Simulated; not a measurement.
# ZnSe: random displacements

Computed with DFT PBE, scalar-relativistic, plane waves, PAW. Cutoff 420 eV, Γ-centred 6×6×6 k-points, Gaussian smearing of 0.05 eV. No spin polarisation. Energies are free energies at this smearing, counted from the undisturbed cell; pressure is positive in compression.

Zero of the scan (relaxed at this level):

```
Zn Se
1.0
     5.73184    0.00000    0.00000
     0.00000   -5.73184    0.00000
     0.00000    0.00000   -5.73184
Zn Se
4 4
Direct
  0.00000 0.00000 0.00000
  0.50000 0.50000 0.00000
  0.50000 0.00000 0.50000
  0.00000 0.50000 0.50000
  0.75000 0.75000 0.75000
  0.25000 0.25000 0.75000
  0.25000 0.75000 0.25000
  0.75000 0.25000 0.25000
```

The atoms are displaced (Å, in the unstrained cell):

```tsv
atom	ux	uy	uz
Zn1	-0.185	0.068	0.167
Zn2	0.104	0.243	0.251
Zn3	-0.123	0.222	0.004
Zn4	-0.017	-0.076	-0.124
Se5	0.149	-0.176	-0.048
Se6	-0.231	0.082	0.174
Se7	-0.010	-0.029	-0.047
Se8	0.312	-0.336	-0.377
```

Strain (Voigt, engineering shear): (0.0035, 0.0108, -0.0051, 0.0097, -0.0038, 0.0240).

**Question.** What are the energy change, the stress and the forces?

**Answer.** ΔE = 479.2 meV/atom; stress (xx, yy, zz, yz, xz, xy; compression positive) (5.87, 7.37, 6.68, 6.59, -6.59, -6.85) GPa; gap on the mesh 0.70 eV.
| atom | Fx (eV/Å) | Fy | Fz |
| --- | --- | --- | --- |
| Zn1 | 3.24 | -3.35 | -4.35 |
| Zn2 | -0.06 | -0.26 | -0.86 |
| Zn3 | 1.01 | -1.37 | -0.50 |
| Zn4 | 3.24 | -4.21 | -2.71 |
| Se5 | -3.99 | 3.53 | 2.79 |
| Se6 | 2.12 | 0.04 | -1.36 |
| Se7 | -0.35 | 0.61 | 1.54 |
| Se8 | -5.22 | 5.01 | 5.44 |

Cost: 1 run of about 0.82 core-minutes, on AMD EPYC 9R45 (Zen 5) (shared hosts).